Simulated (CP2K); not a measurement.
Runs of CP2K 2026.2 on HfS2. It takes space group P-3m1 (No. 164, trigonal). Conventional cell: a = 3.640 Å, b = 3.640 Å, c = 6.056 Å, α = 90.00°, β = 90.00°, γ = 120.00°. Hf (site symmetry -3m) is surrounded by 6 S at 2.54 Å. S (site symmetry 3m) has 3 Hf at 2.54 Å as nearest neighbours. The cell is a database's computed one.

```csv
task,level,potentials or basis,spin,cell,smearing,EPS_DEFAULT,k points reduced by the point group,NGRIDS,points a segment of the path (NPOINTS),bands added on the path,gap on the mesh (eV),pressure (GPa),largest force (eV/Å)
band structure,PBE,"POTENTIAL_UZH Hf GTH-PBE-q12, S GTH-PBE-q6; TZVP-MOLOPT-PBE-GTH basis",off,as given,fermi-dirac 0.05 eV,1.0E-10,yes,4,8,2,1.27,0.8,0.12
band structure,TB-mBJ,"POTENTIAL_UZH Hf GTH-PBE-q12, S GTH-PBE-q6; TZVP-MOLOPT-PBE-GTH basis",off,as given,fermi-dirac 0.0259 eV,1.0E-9,yes,4,6,4,(a),-,-
band structure,r2SCAN,"POTENTIAL_UZH Hf GTH-SCAN-q12, S GTH-SCAN-q6; TZVP-MOLOPT-SCAN-GTH basis",off,as given,fermi-dirac 0.01 eV,1.0E-10,yes,4,6,2,1.53,-1.5,0.19
band structure,PBE,"GTH_SOC_POTENTIALS Hf GTH-PBE-q12, S GTH-PBE-q6; TZVP-MOLOPT-PBE-GTH basis","SOC, no magnetisation",as given,fermi-dirac 0.05 eV,1.0E-9,-,5,8,4,-,0.7,(c)
single point,PBE,"POTENTIAL_UZH Hf GTH-PBE-q12, S GTH-PBE-q6; TZVP-MOLOPT-PBE-GTH basis",off,as given,fermi-dirac 0.05 eV,1.0E-10,yes,5,-,-,1.27,0.8,0.12
band structure,PBEsol,"POTENTIAL_UZH Hf GTH-PBE-q12, S GTH-PBE-q6; TZVP-MOLOPT-PBE-GTH basis",off,as given,fermi-dirac 0.05 eV,1.0E-9,yes,5,6,4,(b),-1.7,-
band structure,LDA,"GTH_POTENTIALS Hf GTH-PADE-q12, S GTH-PADE-q6; TZVP-MOLOPT-PBE-GTH basis",off,as given,fermi-dirac 0.01 eV,1.0E-10,yes,4,6,6,1.27,-8.0,0.44
single point,PBE,"POTENTIAL_UZH Hf GTH-PBE-q12, S GTH-PBE-q6; TZVP-MOLOPT-PBE-GTH basis",off,"atoms moved at random, drawn with an rms of 0.05 Å",fermi-dirac 0.05 eV,1.0E-10,yes,4,-,-,1.21,-0.7,0.97
```

Alike in all rows: k mesh 8 × 8 × 5.

Q: Fill in the values left out.

A: (a) 1.37; (b) 1.18; (c) 0.11.

Caveats: the basis of atomic orbitals isn't converged, which shifts pressures, moduli and gaps; spin-orbit coupling is left out, which moves the levels of the heavy elements (some runs); this functional lacks dispersion, which binds the layers, so the pressure and a relaxed spacing across them are unreliable (some runs); the potentials were made for another functional, which shifts forces and pressure (some runs); an odd mesh through Γ misses points on the zone boundary, where band edges often lie (some runs); this is a model potential without an energy functional, so only levels have meaning (some runs).

A k mesh can miss the band edges, and rows without SOC leave out spin-orbit coupling on Hf.

Wall-clock times with 3 atoms in the input: PBEsol band structure, 23 s on 2 threads; LDA band structure, 24 s on 2 threads; PBE band structure, 24 s on 2 threads; PBE single point (2 runs), 25 to 38 s each on one thread; PBE band structure with spin-orbit coupling, 41 s on 2 threads; r2SCAN band structure, 48 s on 2 threads; TB-mBJ band structure, 64 s on 2 threads. They ran on Arm Neoverse V1 or Arm Neoverse V2. Launch command of the longest: `OMP_NUM_THREADS=2 cp2k.psmp -i hfs2_bands.inp -o hfs2_bands.out`. The times give a sense of scale, and aren't a controlled comparison. The hosts were shared with other jobs.
